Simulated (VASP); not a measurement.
# SrTe (Pm-3m) in VASP: notebook

One crystal, SrTe, is run at these levels: PBE; tasks: band structure, dielectric tensor.

All numbers are computed with VASP 6.6.1; they aren't measurements. Logs are shortened: lines on timing, memory, paths and dates and some standing lists are left out, and cuts for length are marked.

### Step 1. The structure

The structure is cubic, space group Pm-3m (No. 221). Conventional cell: a = 4.088 Å, b = 4.088 Å, c = 4.088 Å, α = 90.00°, β = 90.00°, γ = 90.00°. Te (site symmetry m-3m) has 8 Sr at 3.54 Å as nearest neighbours. Sr (site symmetry m-3m) is surrounded by 8 Te at 3.54 Å.

The cell comes from a database or a generator and needn't be the stable form of this composition.

### Step 2. Band structure, PBE

Contents of INCAR:

```
SYSTEM = SrTe
PREC = Accurate
ENCUT = 450
EDIFF = 1E-7
ISMEAR = 0
SIGMA = 0.02
LREAL = .FALSE.
LASPH = .TRUE.
NELM = 80
ALGO = Normal
ISIF = 2
LWAVE = .FALSE.
LCHARG = .FALSE.
GGA = PE
```

Contents of KPOINTS:

```
Automatic mesh
0
G
  6 6 6
  0 0 0
```

Contents of POSCAR:

```
SrTe
1.0
    4.0879160000      0.0000000000      0.0000000000
    0.0000000000      4.0879160000      0.0000000000
    0.0000000000      0.0000000000      4.0879160000
Te Sr
1 1
Direct
    0.5000000000      0.5000000000      0.5000000000
    0.0000000000      0.0000000000      0.0000000000
```

Contents of KPOINTS_OPT:

```
path GXMGRX,MR
20
line-mode
reciprocal
 0.0000000000  0.0000000000  0.0000000000  G
 0.0000000000  0.5000000000  0.0000000000  X

 0.0000000000  0.5000000000  0.0000000000  X
 0.5000000000  0.5000000000  0.0000000000  M

 0.5000000000  0.5000000000  0.0000000000  M
 0.0000000000  0.0000000000  0.0000000000  G

 0.0000000000  0.0000000000  0.0000000000  G
 0.5000000000  0.5000000000  0.5000000000  R

 0.5000000000  0.5000000000  0.5000000000  R
 0.0000000000  0.5000000000  0.0000000000  X

 0.5000000000  0.5000000000  0.0000000000  M
 0.5000000000  0.5000000000  0.5000000000  R
```

Potentials or basis: VASP PAW PBE potentials, release 64 (Te_GW, Sr_sv_GW).

Launch:

```console
> cat potpaw_PBE.64/Te_GW/POTCAR potpaw_PBE.64/Sr_sv_GW/POTCAR > POTCAR
> mpirun -np 1 vasp_std > vasp.out
```

OUTCAR:

```text
SYSTEM = SrTe
   PREC = Accurate
   ENCUT = 450
   EDIFF = 1E-7
   ISMEAR = 0
   LREAL = .FALSE.
   LASPH = .TRUE.
   NELM = 80
   ISIF = 2
   GGA = PE

 ion  position               nearest neighbor table
   1  0.500  0.500  0.500-   2 3.54   2 3.54   2 3.54   2 3.54   2 3.54   2 3.54   2 3.54   2 3.54

   2  0.000  0.000  0.000-   1 3.54   1 3.54   1 3.54   1 3.54   1 3.54   1 3.54   1 3.54   1 3.54

  LATTYP: Found a simple cubic cell.
 ALAT       =     4.0879160000

  Lattice vectors:

 A1 = (   4.0879160000,   0.0000000000,   0.0000000000)
 A2 = (   0.0000000000,   4.0879160000,   0.0000000000)
 A3 = (   0.0000000000,   0.0000000000,   4.0879160000)

Analysis of symmetry for initial positions (statically):
=====================================================================
 Subroutine PRICEL returns:
 Original cell was already a primitive cell.

 Routine SETGRP: Setting up the symmetry group for a
 simple cubic supercell.

 Subroutine GETGRP returns: Found 48 space group operations
 (whereof 48 operations were pure point group operations)
 out of a pool of 48 trial point group operations.

The static configuration has the point symmetry O_h .

Analysis of symmetry for dynamics (positions and initial velocities):
=====================================================================
 Subroutine PRICEL returns:
 Original cell was already a primitive cell.

 Routine SETGRP: Setting up the symmetry group for a
 simple cubic supercell.

 Subroutine GETGRP returns: Found 48 space group operations
 (whereof 48 operations were pure point group operations)
 out of a pool of 48 trial point group operations.

The dynamic configuration has the point symmetry O_h .

 Subroutine INISYM returns: Found 48 space group operations
 (whereof 48 operations are pure point group operations),
 and found     1 'primitive' translations

----------------------------------------------------------------------------------------

                                     Primitive cell

  volume of cell :      68.3134

  direct lattice vectors                    reciprocal lattice vectors
     4.087916000  0.000000000  0.000000000     0.244623422  0.000000000  0.000000000
     0.000000000  4.087916000  0.000000000     0.000000000  0.244623422  0.000000000
     0.000000000  0.000000000  4.087916000     0.000000000  0.000000000  0.244623422

  length of vectors
     4.087916000  4.087916000  4.087916000     0.244623422  0.244623422  0.244623422

  position of ions in fractional coordinates (direct lattice)
     0.500000000  0.500000000  0.500000000
     0.000000000  0.000000000  0.000000000

  ion indices of the primitive-cell ions
   primitive index   ion index
                 1           1
                 2           2

----------------------------------------------------------------------------------------

 KPOINTS: Automatic mesh

Automatic generation of k-mesh.
 Grid dimensions read from file:
 generate k-points for:    6    6    6

 Generating k-lattice:

  Cartesian coordinates                     Fractional coordinates (reciprocal lattice)
     0.040770570  0.000000000  0.000000000     0.166666667  0.000000000  0.000000000
     0.000000000  0.040770570  0.000000000     0.000000000  0.166666667  0.000000000
     0.000000000  0.000000000  0.040770570     0.000000000  0.000000000  0.166666667

  Length of vectors
     0.040770570  0.040770570  0.040770570

  Shift w.r.t. Gamma in fractional coordinates (k-lattice)
     0.000000000  0.000000000  0.000000000

 Subroutine IBZKPT returns following result:
 ===========================================

 Found     20 irreducible k-points:

 Following reciprocal coordinates:
            Coordinates               Weight
  0.000000  0.000000  0.000000      1.000000
  0.166667  0.000000  0.000000      6.000000
  0.333333  0.000000  0.000000      6.000000
  0.500000  0.000000  0.000000      3.000000
  0.166667  0.166667  0.000000     12.000000
  0.333333  0.166667  0.000000     24.000000
[... 12 lines left out ...]
  0.500000  0.500000  0.333333      6.000000
  0.500000  0.500000  0.500000      1.000000
   k-points           NKPTS =     20   k-points in BZ     NKDIM =     20   number of bands    NBANDS=     12
   number of dos      NEDOS =    301   number of ions     NIONS =      2
   total plane-waves  NPLWV =  21952
   dimension x,y,z NGX =    28 NGY =   28 NGZ =   28
   dimension x,y,z NGXF=    56 NGYF=   56 NGZF=   56
   ions per type =               1   1
   NGX,Y,Z   is equivalent  to a cutoff of  11.39, 11.39, 11.39 a.u.
   NGXF,Y,Z  is equivalent  to a cutoff of  22.77, 22.77, 22.77 a.u.
 SYSTEM =  SrTe
   PREC   = accura    normal or accurate (medium, high low for compatibility)
   ISTART =      0    job   : 0-new  1-cont  2-samecut
   ICHARG =      2    charge: 1-file 2-atom 10-const
   ISPIN  =      1    spin polarized calculation?
   LNONCOLLINEAR =      F non collinear calculations
   LSORBIT =      F    spin-orbit coupling
   LASPH  =      T    aspherical Exc in radial PAW
   ENCUT  =  450.0 eV  33.07 Ry    5.75 a.u.   7.07  7.07  7.07*2*pi/ulx,y,z
   NELM   =     80;   NELMIN=  2; NELMDL= -5     # of ELM steps
   EDIFF  = 0.1E-06   stopping-criterion for ELM
   LREAL  =      F    real-space projection
   EDIFFG = 0.1E-05   stopping-criterion for IOM
   NSW    =      0    number of steps for IOM
   IBRION =     -1    ionic relax: 0-MD 1-quasi-New 2-CG
   NFREE  =      0    steps in history (QN), initial steepest desc. (CG)
   ISIF   =      2    stress and relaxation
   ISYM   =      2    0-nonsym 1-usesym 2-fastsym
   POTIM  = 0.5000    time-step for ionic-motion
   TEBEG  =    0.0;   TEEND  =   0.0 temperature during run
   PSTRESS=    0.0 pullay stress
   NELECT =      16.0000    total number of electrons
   NUPDOWN=      -1.0000    fix difference up-down
   EMIN   =  10.00;   EMAX   =-10.00  energy-range for DOS
   EFERMI =   0.00;   METHOD = LEGACY
   ISMEAR =     0;   SIGMA  =   0.02  broadening in eV -4-tet -1-fermi 0-gaus
   EFERMI_NEDOS =   21; number of points for ismear=-14 and -15
   IALGO  =     38    algorithm
   IMIX   =      4    mixing-type and parameters
     AMIX     =   0.40;   BMIX     =  1.00
     AMIX_MAG =   1.60;   BMIX_MAG =  1.00
  volume/ion in A,a.u.               =      34.16       230.50
  Fermi-wavevector in a.u.,A,eV,Ry     =   1.009128  1.906975 13.855344  1.018339
  Thomas-Fermi vector in A             =   2.142037
   LORBIT       =      0    0 simple, 1 ext, 2 COOP (PROOUT), +10 PAW based schemes
   GGA     = PE    functional components
   LHFCALC =     F    Hartree Fock is set to
   AEXX    =    0.0000 exact exchange contribution
   IVDW    =     0    specifies the selected vdW correction
   LEPSILON=     F    determine dielectric tensor
   LRPA    =     F    only Hartree local field effects (RPA)
 non-spin polarized calculation
 Gauss-broadening in eV      SIGMA  =   0.02
  energy-cutoff  :      450.00
  volume of cell :       68.31
 maximum number of plane-waves:      1498
   NGX = 15   NGY = 15   NGZ = 15

 number of electron      15.9999994 magnetization

 Free energy of the ion-electron system (eV)
  ---------------------------------------------------
  ext. energy  EPLUGINS =         0.00000000
  ---------------------------------------------------
  free energy    TOTEN  =       -12.50941579 eV

  energy without entropy =      -12.50941579  energy(sigma->0) =      -12.50941579

 E-fermi :   5.4671     XC(G=0):  -8.9398

 val. band max:        5.2832912019   @ k =   0.5000   0.5000   0.0000
 cond. band min:       5.7573972647   @ k =   0.5000   0.5000   0.0000
 fundamental gap:      0.4741060628
 Fermi energy:         5.4670592253

 k-point     1 :       0.0000    0.0000    0.0000
  band No.  band energies     occupation
      1     -30.7058      2.00000
      2     -12.6301      2.00000
      3     -12.6301      2.00000
      4     -12.6301      2.00000
      5      -5.7547      2.00000
      6       4.5660      2.00000
      7       4.5660      2.00000
      8       4.5660      2.00000
      9       6.2119      0.00000
     10       6.2119      0.00000
     11       6.9767      0.00000
     12       9.9300      0.00000

 k-point     2 :       0.1667    0.0000    0.0000
  band No.  band energies     occupation
      1     -30.7037      2.00000
      2     -12.6810      2.00000
      3     -12.6253      2.00000
      4     -12.6253      2.00000
      5      -5.6042      2.00000
      6       3.1647      2.00000
      7       4.5127      2.00000
      8       4.5127      2.00000
      9       6.3841      0.00000
     10       6.9210      0.00000
     11       8.2666      0.00000
     12      10.0177      0.00000

 k-point     3 :       0.3333    0.0000    0.0000
  band No.  band energies     occupation
      1     -30.6992      2.00000
      2     -12.7800      2.00000
      3     -12.6156      2.00000
      4     -12.6156      2.00000
      5      -5.2700      2.00000
      6       1.6342      2.00000
      7       4.4005      2.00000
      8       4.4005      2.00000
      9       6.8233      0.00000
     10       8.2271      0.00000
     11       9.9131      0.00000
     12      10.1991      0.00000
[... 226 lines left out ...]
 k-point    19 :       0.5000    0.5000    0.3333
  band No.  band energies     occupation
      1     -30.6823      2.00000
      2     -12.7587      2.00000
      3     -12.7587      2.00000
      4     -12.7130      2.00000
      5      -4.5421      2.00000
      6       2.1074      2.00000
      7       2.1074      2.00000
      8       2.6068      2.00000
      9       7.5231      0.00000
     10       8.5096      0.00000
     11       8.5096      0.00000
     12      11.1792      0.00000

 k-point    20 :       0.5000    0.5000    0.5000
  band No.  band energies     occupation
      1     -30.6802      2.00000
      2     -12.7512      2.00000
      3     -12.7512      2.00000
      4     -12.7512      2.00000
      5      -4.4053      2.00000
      6       2.0344      2.00000
      7       2.0344      2.00000
      8       2.0344      2.00000
      9       8.6217      0.00000
     10       8.6217      0.00000
     11       8.6217      0.00000
     12      11.5460      0.00000

------------------------ aborting loop because EDIFF is reached ----------------------------------------

  FORCE on cell =-STRESS in cart. coord.  units (eV):
  Direction    XX          YY          ZZ          XY          YZ          ZX
  --------------------------------------------------------------------------------------
  -------------------------------------------------------------------------------------
  Total       -0.0203065     -0.0203065     -0.0203065      0.0000000      0.0000000      0.0000000
  in kB       -0.4762556     -0.4762556     -0.4762556      0.0000000      0.0000000      0.0000000
  external PRESSURE =      -0.4762556 kB  Pullay stress =       0.0000000 kB

 VOLUME and BASIS-vectors are now :
 -----------------------------------------------------------------------------
  energy-cutoff  :      450.00
  volume of cell :       68.31
      direct lattice vectors                 reciprocal lattice vectors
     4.087916000  0.000000000  0.000000000     0.244623422  0.000000000  0.000000000
     0.000000000  4.087916000  0.000000000     0.000000000  0.244623422  0.000000000
     0.000000000  0.000000000  4.087916000     0.000000000  0.000000000  0.244623422

 POSITION                                       TOTAL-FORCE (eV/Angst)
 -----------------------------------------------------------------------------------
      2.04396      2.04396      2.04396         0.000000      0.000000      0.000000
      0.00000      0.00000      0.00000         0.000000      0.000000      0.000000
 -----------------------------------------------------------------------------------
    total drift:                               -0.000000      0.000000      0.000000

  FREE ENERGIE OF THE ION-ELECTRON SYSTEM (eV)
  ---------------------------------------------------
  free  energy   TOTEN  =       -12.5094157939 eV

  energy  without entropy=      -12.5094157939  energy(sigma->0) =      -12.50941579
```

Wall time 31 s (1 thread of Intel Xeon 6975P-C (Granite Rapids), shared host); peak memory 0.18 GiB.

Results:

```
Free energy             : -12.5094 eV
Pressure                : 0.0 GPa
Band gap on the k mesh  : 0.47 eV, direct
Band gap along the path : 0.47 eV, direct
```

Levels at the corners of the path, in eV from the valence-band top:
```tsv
point	band 4	band 5	band 6	band 7	band 8	band 9	band 10	band 11	band 12
Γ	-17.91	-11.04	-0.72	-0.72	-0.72	0.93	0.93	1.69	4.65
X	-17.89	-10.36	-4.26	-0.94	-0.94	1.85	4.13	4.92	4.99
X	-17.89	-10.36	-4.26	-0.94	-0.94	1.85	4.13	4.92	5.02
M	-17.88	-10.17	-2.96	-2.96	0.00	0.47	2.86	3.08	3.08
M	-17.88	-10.17	-2.96	-2.96	0.00	0.47	2.86	3.08	3.08
Γ	-17.91	-11.04	-0.72	-0.72	-0.72	0.93	0.93	1.69	4.65
Γ	-17.91	-11.04	-0.72	-0.72	-0.72	0.93	0.93	1.69	4.65
R	-18.03	-9.69	-3.25	-3.25	-3.25	3.34	3.34	3.34	6.24
R	-18.03	-9.69	-3.25	-3.25	-3.25	3.34	3.34	3.34	6.24
X	-17.89	-10.36	-4.26	-0.94	-0.94	1.85	4.13	4.92	5.03
M	-17.88	-10.17	-2.96	-2.96	0.00	0.47	2.86	3.08	3.08
R	-18.03	-9.69	-3.25	-3.25	-3.25	3.34	3.34	3.34	6.24
```

Caveat: spin-orbit coupling is left out, which moves the levels of the heavy elements. Expect the measured gap to be larger: semilocal functionals such as PBE lack the derivative discontinuity.

### Step 3. Dielectric tensor, PBE

Contents of INCAR:

```
PREC = Accurate
ENCUT = 520
EDIFF = 1E-8
ISMEAR = 0
SIGMA = 0.02
LREAL = F
LASPH = T
NELM = 80
ALGO = Normal
ISIF = 2
LWAVE = F
LCHARG = F
GGA = PE
LEPSILON = T
```

Contents of KPOINTS:

```
Automatic mesh
0
Gamma
  6 6 6
```

POSCAR is that of step 2.

Potentials or basis: VASP PAW PBE potentials, release 64 (Te, Sr_sv).

Launch:

```console
> cat potpaw_PBE.64/Te/POTCAR potpaw_PBE.64/Sr_sv/POTCAR > POTCAR
> mpirun -np 1 vasp_std > vasp.out
```

OUTCAR:

```text
PREC = Accurate
   ENCUT = 520
   EDIFF = 1E-8
   ISMEAR = 0
   LREAL = F
   LASPH = T
   NELM = 80
   ISIF = 2
   GGA = PE
   LEPSILON = T

 ion  position               nearest neighbor table
   1  0.500  0.500  0.500-   2 3.54   2 3.54   2 3.54   2 3.54   2 3.54   2 3.54   2 3.54   2 3.54

   2  0.000  0.000  0.000-   1 3.54   1 3.54   1 3.54   1 3.54   1 3.54   1 3.54   1 3.54   1 3.54

  LATTYP: Found a simple cubic cell.
 ALAT       =     4.0879160000

  Lattice vectors:

 A1 = (   4.0879160000,   0.0000000000,   0.0000000000)
 A2 = (   0.0000000000,   4.0879160000,   0.0000000000)
 A3 = (   0.0000000000,   0.0000000000,   4.0879160000)
[... 541 lines left out ...]
 -----------------------------------------------------------------------------
    -0.00011  0.00000 -0.00000
     0.00000 -0.00011  0.00000
    -0.00000  0.00000  0.00017

 MACROSCOPIC STATIC DIELECTRIC TENSOR (including local field effects in DFT)
 ------------------------------------------------------
           9.169648     0.000000     0.000000
          -0.000000     9.169648     0.000000
          -0.000000    -0.000000     9.169648
 ------------------------------------------------------

 PIEZOELECTRIC TENSOR (including local field effects)  for field in x, y, z        (e  Angst)
          XX          YY          ZZ          XY          YZ          ZX
  --------------------------------------------------------------------------------
  x     0.00000     0.00000     0.00000     0.00000     0.00000     0.00000
  y     0.00000     0.00000     0.00000     0.00000     0.00000     0.00000
  z     0.00000     0.00000     0.00000     0.00000     0.00000     0.00000

 PIEZOELECTRIC TENSOR (including local field effects)  for field in x, y, z        (C/m^2)
          XX          YY          ZZ          XY          YZ          ZX
  --------------------------------------------------------------------------------
  x     0.00000     0.00000     0.00000     0.00000     0.00000     0.00000
  y     0.00000     0.00000     0.00000     0.00000     0.00000     0.00000
  z     0.00000     0.00000     0.00000     0.00000     0.00000     0.00000

 BORN EFFECTIVE CHARGES (including local field effects) (in |e|, cummulative output)
 ---------------------------------------------------------------------------------
 ion    1
    1    -3.10904     0.00000    -0.00000
    2     0.00000    -3.10904    -0.00000
    3     0.00000     0.00000    -3.10904
 ion    2
    1     3.10904    -0.00000     0.00000
    2    -0.00000     3.10904     0.00000
    3    -0.00000    -0.00000     3.10904
```

OSZICAR:

```text
N       E                     dE             d eps       ncg     rms          rms(c)
[... 13 lines left out ...]
RMM:  20    -0.172024615951E+01   -0.28183E-06   -0.97905E-07  1108   0.297E-04    0.375E-04
RMM:  21    -0.172024551055E+01    0.64896E-06    0.44235E-08  1168   0.281E-04    0.296E-04
RMM:  22    -0.172024414446E+01    0.13661E-05   -0.57776E-07  1497   0.297E-04    0.943E-05
RMM:  23    -0.172024350876E+01    0.63570E-06   -0.86914E-08  1131   0.254E-04    0.279E-05
RMM:  24    -0.172024362019E+01   -0.11144E-06   -0.41723E-07   942   0.240E-04    0.194E-05
RMM:  25    -0.172024349204E+01    0.12815E-06   -0.15968E-07   919   0.239E-04    0.194E-05
RMM:  26    -0.172024353224E+01   -0.40199E-07   -0.39861E-07   898   0.236E-04    0.132E-05
RMM:  27    -0.172024356774E+01   -0.35505E-07   -0.20455E-07   885   0.234E-04    0.984E-06
```

Run time: 3.3 min. Hardware: 1 thread of Intel Xeon 6975P-C (Granite Rapids), shared host; peak memory 0.24 GiB.

Results:

```
Band gap on the k mesh                  : 0.46 eV, direct
Electronic dielectric tensor (diagonal) : 9.17
Born charges (mean of the diagonal)     : Te -3.11; Sr +3.11 e
```

Levels at points of the mesh, in eV from the valence-band top:
```tsv
k point	band 6	band 7	band 8	band 9	band 10	band 11
(0.00, 0.00, 0.00)	-0.72	-0.72	-0.72	0.91	0.91	1.69
(0.50, 0.00, 0.00)	-4.27	-0.95	-0.95	1.83	4.13	4.93
(0.50, 0.50, 0.00)	-2.97	-2.97	0.00	0.46	2.84	3.05
(0.50, 0.50, 0.50)	-3.26	-3.26	-3.26	3.34	3.34	3.34
```

Electronic dielectric tensor:
```
9.17 0.00 0.00
0.00 9.17 0.00
0.00 0.00 9.17
```

Born effective charge tensors (e):
atom 1, Te
```
-3.11  0.00  0.00
 0.00 -3.11  0.00
 0.00  0.00 -3.11
```
atom 2, Sr
```
3.11 0.00 0.00
0.00 3.11 0.00
0.00 0.00 3.11
```

Caveat: the gap is small at this level, which inflates the dielectric constant; spin-orbit coupling is left out, which moves the levels of the heavy elements. A k mesh can miss the band edges.

(Part 1 of 2 ends here.)
